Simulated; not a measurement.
# CaNi2 (Fd-3m): a series of runs, part 2 of 2

The steps go on from the part before.

## Step 4: Single point, PBE, collinear spin, ferromagnetic start

The input, input.yaml:

```yaml
crystal:
  lattice:
    - [0.0, 3.5626648874, 3.5626648874]
    - [3.5626648874, 0.0, 3.5626648874]
    - [3.5626648874, 3.5626648874, 0.0]
  atoms:
    - { symbol: Ni, position: [0.125, 0.125, 0.625], spin: 0.75 }
    - { symbol: Ni, position: [0.125, 0.625, 0.125], spin: 0.75 }
    - { symbol: Ni, position: [0.625, 0.125, 0.125], spin: 0.75 }
    - { symbol: Ni, position: [0.125, 0.125, 0.125], spin: 0.75 }
    - { symbol: Ca, position: [0.75, 0.75, 0.75] }
    - { symbol: Ca, position: [0.5, 0.5, 0.5] }
hamiltonian:
  xc: pbe
  pseudopotentials: { kind: paw }
magnetization:
  spin_polarized: true
  initial_magnetization: 3.0
  spin_locking: { lock_magnetization: hard }
kpoints:
  mp_grid: { grid: [6, 6, 6] }
scf:
  occupations: { method: fermi_dirac, width: 0.05 }
  lower_state_search: "off"
output:
  forces: true
  stress: true
  eigenvalues: true
  write_density: true
  write_potential: true
  elf: true
  volumetric_format: npy
```

Potentials or basis: built-in PAW.

Started as:

```console
dft run input.yaml --threads 2 --pin off --max-ram 5632MiB --backend cpu --events-out ev --progress --plain --runs-dir out
```

Standard output:

```text
Warning: output.stress: scf.convergence.dr2_threshold = 1e-7 eV (the SCF's general default) is looser than the 6e-10 eV advised for a printed stress (1e-10 eV for each atom of the cell: 6). What an SCF threshold leaves in a stress goes as its square root, and in the free energy as the threshold itself, and one threshold admits the most on a small cell: of the crystals measured, under no hybrid functional and no lock of the moments, on runs that ended without the residual-converged pass, on stresses that held no estimate of that error, the worst erred by over 100 MPa in a component at 1e-7 eV an atom and by under 5 at 1e-10. Set scf.convergence.dr2_threshold to 6e-10 eV or tighter. The threshold is an SCF's pass mark: one that does not reach it within its budget of iterations ends unconverged, or closes short of it on a stop that the run arms, and scf.convergence.dr2_threshold's page says what that costs each kind of run
Warning: RAYON_NUM_THREADS=2 ignored (pool sized by the plan → 2); use --threads N
Engine: dft, aarch64-unknown-linux-gnu
Pseudopotentials: kind: paw
Pseudopotential: Ni, paw, valence charge 18, recommended cutoff 420 eV (normal), Ni.paw
Pseudopotential: Ca, paw, valence charge 10, recommended cutoff 420 eV (normal), Ca.paw
Functional definition: PBE
  parameter kappa = 0.804
  parameter beta = 0.06672455060314922
  exchange = pbe_x(kappa = kappa, mu = beta*pi^2/3)
  correlation = pbe_c(beta = beta)
Crystal: 6 atoms, lattice volume = 90.439 Å³
Basis set: ecut = 420 eV, 1807 PW (Γ), exchange–correlation on 72×72×72 points (8 copies of the dense FFT grid, shifted against one another)
Bands: 57, of which v1, the nominal top of the filled ones, is band 46 counted from 1 (45 counted from 0)
Symmetry: 48 space group operations
Space group: Fd-3m (ITA 227), of the structure as read, at distance tolerance 4.5e-5 Å
[... 45 lines left out ...]
  E_vxc        = -782.311943  (∫ρ·V_xc dr)
  E_paw        = -8240.005446  (= ΣΔE_a)
  E_vpaw       = -2238.566927  (= ΣTr[D̂ρ^β])
  E_aug_tail   = 0.001846  (compensation charges beyond the density's cutoff)
  E_ewald      = -11807.910343
  E_smearing   = -0.047868  (= −TS)
  E_closure    = 0.000000  (closes the sum)
  Σ components = -26993.070767   (vs F -26993.070767, Δ=0.00e0)
--- Forces (eV/Å), atoms counted from 1 ---
  atom   1  Ni     0.00000000     0.00000000    -0.00000000
  atom   2  Ni     0.00000000    -0.00000000    -0.00000000
  atom   3  Ni     0.00000000    -0.00000000    -0.00000000
  atom   4  Ni     0.00000000     0.00000000     0.00000000
  atom   5  Ca     0.00000000     0.00000000     0.00000000
  atom   6  Ca    -0.00000000    -0.00000000     0.00000000
  max |Σ_I F_I| component: 1.16e-17 eV/Å
--- Stress (GPa, compression-positive) ---
        5.150874      -0.000000      -0.000000
        0.000000       5.150874       0.000000
       -0.000000       0.000000       5.150874
  P = ⅓ Tr σ = 5.1509 GPa (51.509 kbar)
--- Band table (eV; the first three rows and the last of 32) ---
  k-point 0 ↑: bands = ["-89.8068", "-89.7879", "-89.7879", "-89.7879", "-50.4830", "-50.3520", "-50.3520", "-50.3520", "-50.1003", "-50.1003", "-50.0874", "-50.0874", "-50.0874", "-50.0456", "-50.0456", "-50.0456", "-26.5237", "-26.3500", "-7.7461", "-7.7461", "-7.7461", "-7.3982", "-7.3982", "-7.3982", "6.4488", "9.7482", "10.0217", "10.0217", "10.0217", "10.8198", "10.8198", "10.9757", "10.9757", "10.9757", "12.2968", "12.2968", "12.2968", "12.3821", "12.3821", "12.3821", "12.3953", "12.3953", "13.1010", "13.1010", "13.1010", "14.0604", "14.0604", "14.1254", "14.1254", "14.1254", "14.2232", "16.1874", "16.1874", "16.1874", "19.8857", "19.8857", "21.0855"]
  k-point 1 ↑: bands = ["-89.8059", "-89.7888", "-89.7879", "-89.7879", "-50.4763", "-50.3574", "-50.3513", "-50.3513", "-50.0989", "-50.0989", "-50.0889", "-50.0863", "-50.0863", "-50.0488", "-50.0488", "-50.0456", "-26.5150", "-26.3587", "-7.7584", "-7.7584", "-7.7497", "-7.4010", "-7.3856", "-7.3856", "6.7233", "9.8268", "10.0594", "10.0797", "10.0797", "10.8589", "10.8589", "10.8894", "11.0320", "11.0320", "12.0917", "12.2079", "12.2079", "12.2189", "12.2189", "12.3744", "12.3850", "12.3850", "12.7335", "12.7335", "13.1009", "13.1134", "14.1441", "14.3661", "14.3661", "14.4705", "14.4705", "16.2006", "16.2006", "16.9434", "19.7604", "19.7604", "20.7608"]
  k-point 2 ↑: bands = ["-89.8036", "-89.7911", "-89.7879", "-89.7879", "-50.4602", "-50.3707", "-50.3500", "-50.3500", "-50.0964", "-50.0964", "-50.0918", "-50.0822", "-50.0822", "-50.0567", "-50.0567", "-50.0456", "-26.4940", "-26.3796", "-7.7807", "-7.7807", "-7.7644", "-7.3981", "-7.3628", "-7.3628", "7.4595", "9.7925", "10.2158", "10.2158", "10.2968", "10.6297", "10.9760", "10.9760", "11.2111", "11.2111", "11.6154", "11.7142", "11.7672", "11.7672", "11.9456", "11.9456", "12.3580", "12.3580", "12.3592", "12.4615", "12.4615", "13.1008", "14.3098", "14.8113", "14.8113", "14.9839", "14.9839", "16.2054", "16.2054", "17.2797", "19.4636", "19.4636", "19.8789"]
  k-point 15 ↓: bands = ["-89.0748", "-89.0748", "-89.0652", "-89.0652", "-49.5904", "-49.5904", "-49.5214", "-49.5214", "-49.4519", "-49.4519", "-49.4393", "-49.4393", "-49.4254", "-49.4254", "-49.4127", "-49.4127", "-26.3962", "-26.3962", "-7.7971", "-7.7971", "-7.5338", "-7.5338", "-7.2621", "-7.2621", "9.3009", "9.3009", "10.9875", "10.9875", "11.3491", "11.3491", "11.4697", "11.4697", "11.5575", "11.5575", "11.8834", "11.8834", "12.0868", "12.0868", "12.2707", "12.2707", "12.5390", "12.5390", "12.8087", "12.8087", "13.1763", "13.1763", "14.0040", "14.0040", "15.9740", "15.9740", "16.7213", "16.7213", "17.5750", "17.5750", "18.8020", "18.8020", "19.1929"]
```

rho_z.tsv:

```text
# z_ang	rho[e/angstrom^3]	rho_spin[e/angstrom^3]
# format = dft-planar-average/11
# lattice	0.000000000	3.562664887	3.562664887
# lattice	3.562664887	0.000000000	3.562664887
# lattice	3.562664887	3.562664887	0.000000000
# sites	6
# site	28	2.671998666	2.671998666	0.890666222
# site	28	2.671998666	0.890666222	2.671998666
# site	28	0.890666222	2.671998666	2.671998666
# site	28	0.890666222	0.890666222	0.890666222
# site	20	5.343997331	5.343997331	5.343997331
# site	20	3.562664887	3.562664887	3.562664887
0.000000	7.169212e-1	2.512699e-2
0.139955	1.180223e0	4.153575e-2
0.279909	1.886641e0	6.895293e-2
0.419864	2.701397e0	1.046448e-1
0.559819	3.276545e0	1.323331e-1
0.699773	3.276545e0	1.323331e-1
[... 28 lines left out ...]
4.758460	3.461556e-1	1.127236e-2
4.898414	4.634230e-1	1.614845e-2
```

v_z.tsv:

```text
# z_ang	v_es[eV]	v_tot_up[eV]	v_tot_dn[eV]
# format = dft-planar-average/11
# xc	pbe
# density_cutoff_ev	1680
# datasets	Ni=:simpson_from_first_knot:soft	Ca=:simpson_from_first_knot:soft
# lattice	0.000000000	3.562664887	3.562664887
# lattice	3.562664887	0.000000000	3.562664887
# lattice	3.562664887	3.562664887	0.000000000
# sites	6
# site	28	2.671998666	2.671998666	0.890666222
# site	28	2.671998666	0.890666222	2.671998666
# site	28	0.890666222	2.671998666	2.671998666
# site	28	0.890666222	0.890666222	0.890666222
# site	20	5.343997331	5.343997331	5.343997331
# site	20	3.562664887	3.562664887	3.562664887
0.000000	5.887770e0	-5.624151e0	-5.434513e0
0.139955	3.453048e0	-8.542790e0	-8.345026e0
0.279909	1.290553e0	-1.115817e1	-1.094866e1
0.419864	-3.119950e-1	-1.312800e1	-1.289730e1
0.559819	-1.164452e0	-1.419099e1	-1.394015e1
0.699773	-1.164452e0	-1.419099e1	-1.394015e1
[... 28 lines left out ...]
4.758460	9.970387e0	-6.749773e-1	-5.198788e-1
4.898414	8.201141e0	-2.837597e0	-2.662062e0
```

Run time: 7.1 s. Hardware: 2 threads of Arm Neoverse V2, shared host; peak memory 0.45 GiB.

Results:

```
Free energy     : -26993.0708 eV
Pressure        : 5.2 GPa
Net moment      : 3.00 μB per cell
Absolute moment : 3.00 μB per cell
Site moments    : Ni +0.63; Ca +0.06 μB
```

Caveat: the total moment is fixed, so each spin has its own Fermi level; the thresholds are loose for stress.

## Step 5: The runs side by side

```csv
fixed moment (μB),pressure (GPa),moment (μB)
1.0,3.2,1.00
2.0,4.0,2.00
3.0,5.2,3.00
```

Alike in all rows: task single point; level PBE; potentials or basis built-in PAW; spin collinear, ferromagnetic start; cell as given; k mesh 6 × 6 × 6; cutoff (eV) 420; smearing fermi-dirac 0.05 eV.

Caveats: the total moment is fixed, so each spin has its own Fermi level; the thresholds are loose for stress.

Total energies depend on the potentials used, so only differences within one code and one set of settings carry meaning.
